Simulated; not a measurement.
Here is a calculation.

Contents of input.yaml:

```yaml
crystal:
  lattice:
    - [0.0, 2.8304, 2.8304]
    - [2.8304, 0.0, 2.8304]
    - [2.8304, 2.8304, 0.0]
  atoms:
    - { symbol: As, position: [0.75, 0.75, 0.75] }
    - { symbol: Al, position: [0.0, 0.0, 0.0] }
hamiltonian:
  xc: hse06
  pseudopotentials: { kind: paw, partial_waves: polarizable }
  dispersion: d3bjatm
magnetization:
  spin_polarized: true
kpoints:
  mp_grid: { grid: [5, 5, 5] }
scf:
  occupations: { method: fixed }
output:
  forces: true
  stress: true
  eigenvalues: true
  write_density: true
  write_potential: true
  elf: true
  volumetric_format: npy
```

Potentials or basis: built-in PAW polarizable.

Command:

```console
$ dft run input.yaml --threads 1 --pin off --max-ram 2560MiB --backend cpu --events-out ev --progress --plain --runs-dir out
```

Estimate the absolute moment.

0.00 μB per cell.

What does it give for the band gap on the k mesh?

2.31 eV, indirect (least direct gap 2.96 eV).

What does it give for the pressure?

-1.6 GPa.

Caveat: odd divisions of the mesh miss points on the zone boundary, where band edges often lie, so the gap on the mesh can be too wide; the PAW data sets come from PBE, with cores solved anew for the run's functional, which leaves a small shift of forces and pressure; the thresholds are loose for stress. A k mesh can miss the band edges.

The run behind this (2 atoms in its input) needed 20 s (wall time) on one thread of Arm Neoverse V2, with a peak memory of 0.85 GiB. The host was shared, so the time is rough. The program was a development build.
